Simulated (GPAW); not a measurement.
# GaP (P6_3mc) in GPAW: single point with PBE

Aim: the single point of GaP with PBE.

Everything below comes from runs of GPAW 26.7.0. Logs are shortened: lines on timing, memory, paths and dates and some standing lists are left out, and cuts for length are marked. The log counts tension as positive stress, the text compression.

### 1 Starting point

Symmetry: P6_3mc, No. 186, hexagonal system. Conventional cell: a = 3.842 Å, b = 3.842 Å, c = 6.333 Å, α = 90.00°, β = 90.00°, γ = 120.00°. Ga (site symmetry 3m) has 4 P at 2.36 to 2.37 Å as nearest neighbours. P (site symmetry 3m) has 4 Ga at 2.36 to 2.37 Å as nearest neighbours.

Measurements of this composition are mostly on another form, of space group No. 216.

### 2 Single point, PBE

The input, run.py:

```python
from ase import Atoms
from ase.dft.bandgap import bandgap
from ase.io import write
from ase.units import GPa
from gpaw import GPAW, PW

atoms = Atoms(['Ga', 'Ga', 'P', 'P'],
              cell=[[3.8417188846, 0.0, 0.0],
                    [-1.9208594423, 3.3270261483, 0.0],
                    [0.0, 0.0, 6.33293273]],
              scaled_positions=[[0.3333333333, 0.6666666667, 0.00005449],
                                [0.6666666667, 0.3333333333, 0.50005449],
                                [0.3333333333, 0.6666666667, 0.37394551],
                                [0.6666666667, 0.3333333333, 0.87394551]],
              pbc=True)

calc = GPAW(mode=PW(400),
            xc='PBE',
            kpts={'size': (7, 7, 4), 'gamma': True},
            occupations={'name': 'fermi-dirac', 'width': 0.05},
            nbands=18,
            maxiter=120,
            txt='gpaw.txt')
atoms.calc = calc
energy = atoms.get_potential_energy()
forces = atoms.get_forces()
stress = atoms.get_stress()
calc.write('gs.gpw')
write('result.traj', atoms)
print(f'Energy: {energy:.6f} eV')
print('Forces (eV/A):')
print(forces.round(4))
print('Stress (GPa):', (stress / GPa).round(3))
print('Fermi level:', round(calc.get_fermi_level(), 4), 'eV')
print(f'Gap: {bandgap(calc)[0]:.4f} eV, direct: {bandgap(calc, direct=True)[0]:.4f} eV')
```

Potentials or basis: GPAW PAW data sets (gpaw-data 1.2.1), pw.

Run with:

```sh
OMP_NUM_THREADS=1 python run.py
```

gpaw.txt:

```text
__  _  _
 | _ |_)|_||  |
 |__||  | ||/\| - 26.7.0

Input parameters:
  mode=PW(ecut=400.0),
  kpts=MonkhorstPack(size=(7, 7, 4), gamma=True),
  maxiter=120,
  nbands=18,
  occupations=Occupations(name='fermi-dirac', width=0.05),
  xc=XC(name='PBE')

Diagonalizing LCAO Hamiltonian
Converting LCAO to pw mode

            P

            Ga
        P

        Ga

Atoms  # Å, Bohr magnetons
|   | symbol |         x |        y |        z |    initial magnetic moments |
|---|--------|-----------|----------|----------|-----------------------------|
| 0 |     Ga | -0.000000 | 2.218017 | 0.000345 | ( 0.0000,  0.0000,  0.0000) |
| 1 |     Ga |  1.920859 | 1.109009 | 3.166811 | ( 0.0000,  0.0000,  0.0000) |
| 2 |      P | -0.000000 | 2.218017 | 2.368172 | ( 0.0000,  0.0000,  0.0000) |
| 3 |      P |  1.920859 | 1.109009 | 5.534638 | ( 0.0000,  0.0000,  0.0000) |

Unit cell  # Å
| periodic |         x |        y |        z |  lengths |     angles |
|----------|-----------|----------|----------|----------|------------|
|      yes |  3.841719 | 0.000000 | 0.000000 | 3.841719 |  90.000000 |
|      yes | -1.920859 | 3.327026 | 0.000000 | 3.841719 |  90.000000 |
|      yes |  0.000000 | 0.000000 | 6.332933 | 6.332933 | 120.000000 |

Number of symmetries: 6
Symmetry operations  # r_c * U_cc + t_c -> r_c
|   | kind |            matrix            |
|---|------|------------------------------|
| 0 |  σ   |  1, 1, 0,  0,-1, 0,  0, 0, 1 |
| 1 |  E   |  1, 0, 0,  0, 1, 0,  0, 0, 1 |
| 2 |  C3  |  0, 1, 0, -1,-1, 0,  0, 0, 1 |
| 3 |  σ   |  0,-1, 0, -1, 0, 0,  0, 0, 1 |
| 4 |  σ   | -1, 0, 0,  1, 1, 0,  0, 0, 1 |
| 5 |  C3  | -1,-1, 0,  1, 0, 0,  0, 0, 1 |

BZ-sampling:
  Number of BZ points: 196
  Number of IBZ points: 28

  Monkhorst-Pack size: [7, 7, 4]
  Monkhorst-Pack shift: [0.0, 0.0, 0.125]

K-points  # in reciprocal-cell coordinates
|     |                                coordinates |     weight |
|-----|--------------------------------------------|------------|
|   0 | (  0.00000000,   0.00000000,   0.00000000) | 0.00510204 |
|   1 | (  0.00000000,   0.00000000,   0.25000000) | 0.01020408 |
|   2 | (  0.00000000,   0.00000000,   0.50000000) | 0.00510204 |
|   3 | (  0.14285714,   0.00000000,  -0.25000000) | 0.03061224 |
|   4 | (  0.14285714,   0.00000000,   0.00000000) | 0.03061224 |
|   5 | (  0.14285714,   0.00000000,   0.25000000) | 0.03061224 |
|   6 | (  0.14285714,   0.00000000,   0.50000000) | 0.03061224 |
|   7 | (  0.28571429,  -0.14285714,   0.00000000) | 0.03061224 |
|   8 | (  0.28571429,  -0.14285714,   0.25000000) | 0.06122449 |
|   9 | (  0.28571429,  -0.14285714,   0.50000000) | 0.03061224 |
| ... |                                            |            |
|  27 | (  0.42857143,   0.42857143,   0.50000000) | 0.03061224 |

Plane wave coefficients: 1496
Cutoff: 400.0 eV

Spin-components: 1 (collinear spins)
Bands:           18
Projectors:      20
Spin-degeneracy: 2
Datatype:        complex128

Parallelization:
  kpt:    1
  domain: 1
  band:   1

Density:
  Valence electrons: 16.0
  Components: 1
  Grid points: [18 18 30]
  Charge: 0.0  # |e|

Potential:
  Grid points: [18 18 30]

species:
  Ga:
    name:    Gallium
    Z:       31.0
    valence: 3
    core:    28
    charge:  0.0  # [|e|]
    compensation charges:
      type: gauss
      rc: 0.37  # [Å]
      lmax: 2
    cutoffs:
      filter: 2.06  # [Å]
      core: 4.17  # [Å]
    projectors
    | kind |    occ | energy [eV] | rcut [Å] |
    |------|--------|-------------|----------|
    |   4s |  2.000 |      -8.945 |    1.164 |
    |   4p |  1.000 |      -2.580 |    1.164 |
    |    s |        |      18.266 |    1.164 |
    |    p |        |      24.631 |    1.164 |
    |    d |        |       0.000 |    1.164 |

    Using partial waves for Ga as LCAO basis

  P:
    name:    Phosphorus
    Z:       15.0
    valence: 5
    core:    10
    charge:  0.0  # [|e|]
    compensation charges:
      type: gauss
      rc: 0.30  # [Å]
      lmax: 2
    cutoffs:
      filter: 1.69  # [Å]
      core: 1.81  # [Å]
    projectors
    | kind |    occ | energy [eV] | rcut [Å] |
    |------|--------|-------------|----------|
    |   3s |  2.000 |     -13.968 |    0.953 |
    |   3p |  3.000 |      -5.506 |    0.953 |
    |    s |        |      13.244 |    0.953 |
    |    p |        |      21.705 |    0.953 |
    |    d |        |       0.000 |    0.953 |

    Using partial waves for P as LCAO basis

Reference energy: -124375.170375  # eV

eigensolver:
  PPCG
  Converge bands: occupied
  niter=2

density mixing:
  MSR1-Mixer
  Pratt-step length: 0.05
  Maximum mixing coefficient: 0.75
  Old densities: 10
  SVD Regularization: 0.005
  Good broyden scale: 1.0
  Trust region scale: 1.0
  Backstep threshold: 4.0
  History deletion threshold: 6.0
  Fourier metric: weight=20.0, sigma=0.015

occupation numbers:
  Fermi-Dirac:
    width: 0.0500  # eV

poisson solver:
  ecut: 3200.0  # eV

xc functional:
  name: PBE with 2 nearest neighbor stencil

convergence criteria:
- Maximum [total energy] change in last 3 cyles: 0.0005 eV / valence electron
- Maximum integral of absolute [dens]ity change: 0.0001 electrons / valence electron
- Maximum integral of absolute [eigenst]ate change: 4e-08 eV^2 / valence electron
maximum number of iterations: 120

SCF iterations
|iter     | |      energy | eigst |  dens |
|---------|-|-------------|-------|-------|
|iter:   1| |  -18.402066 | -0.28 |       |
|iter:   2| |  -18.334762 | -2.25 | -0.84 |
|iter:   3| |  -18.032505 | -1.80 | -0.87 |
|iter:   4| |  -18.034351 | -3.25 | -1.50 |
|iter:   5| |  -18.034984c| -4.28 | -2.04 |
|iter:   6| |  -18.035077c| -5.51 | -2.76 |
|iter:   7| |  -18.035077c| -6.48 | -3.57 |
|iter:   8| |  -18.035076c| -7.44c| -3.84 |
|iter:   9| |  -18.035076c| -7.73c| -4.49c|

Converged in 9 steps
Energy contributions relative to reference atoms: (reference = -124375.170375)

Energy contributions:
  Kinetic:          49.002100
  Coulomb:         -42.932117
  Zero:              0.023584
  External:          0.000000
  Xc:              -24.128643
  Entropy:          -0.000000
  Spinorbit:         0.000000
  ----------------------------
  Free energy:     -18.035076
  Extrapolated:    -18.035076

dipole moment: (-0.000025, -0.000047, -12.651711)  # |e|*Ang

Fermi level: 5.776
Eigenvalues  # (at kpt = [0.000, 0.000, 0.000])
| band index |      eig [eV] | occ [0-2] |
|------------|---------------|-----------|
|          0 |        -7.519 |     2.000 |
|          1 |        -5.609 |     2.000 |
|          2 |        -1.659 |     2.000 |
|          3 |         3.820 |     2.000 |
|          4 |         3.820 |     2.000 |
|          5 |         4.874 |     2.000 |
[... 8 lines left out ...]
|         14 |        10.612 |     0.000 |
|         15 |        12.965 |     0.000 |
|        ... |               |           |
|         17 |        13.514 |     0.000 |

Gap: 1.414 eV
Transition (v -> c):
  (s=0, k=0, n=7, [0.00, 0.00, 0.00]) -> (s=0, k=0, n=8, [0.00, 0.00, 0.00])
No difference between direct/indirect transitions

Forces  # eV/Ang
|        x |        y |        z |
|----------|----------|----------|
|  0.00000 |  0.00000 |  0.01276 |  # Ga   0
| -0.00000 | -0.00000 |  0.01275 |  # Ga   1
|  0.00000 |  0.00000 | -0.01286 |  # P    2
| -0.00000 |  0.00000 | -0.01273 |  # P    3

Stress tensor  # eV/Ang^3
|         x |         y |         z |
|-----------|-----------|-----------|
| -0.028654 | -0.000000 |  0.000000 |
| -0.000000 | -0.028654 | -0.000000 |
|  0.000000 | -0.000000 | -0.027812 |

# Writing to gs.gpw (mode='')
```

Wall time 9.2 s (1 thread of INTEL XEON PLATINUM 8581C at 2.10GHz (Emerald Rapids), shared host); peak memory 0.16 GiB.

These settings aren't checked as converged: the numbers below hold their error.

What came out:

| Item | Value |
| --- | --- |
| Free energy | -18.0351 eV |
| Pressure | 4.5 GPa |
| Largest force | 0.013 eV/Å |
| Band gap on the k mesh | 1.41 eV, direct |

Caveat: the cutoff is short for stress and forces, so pressures can be off by a GPa or more; an odd mesh through Γ misses points on the zone boundary, where band edges often lie.
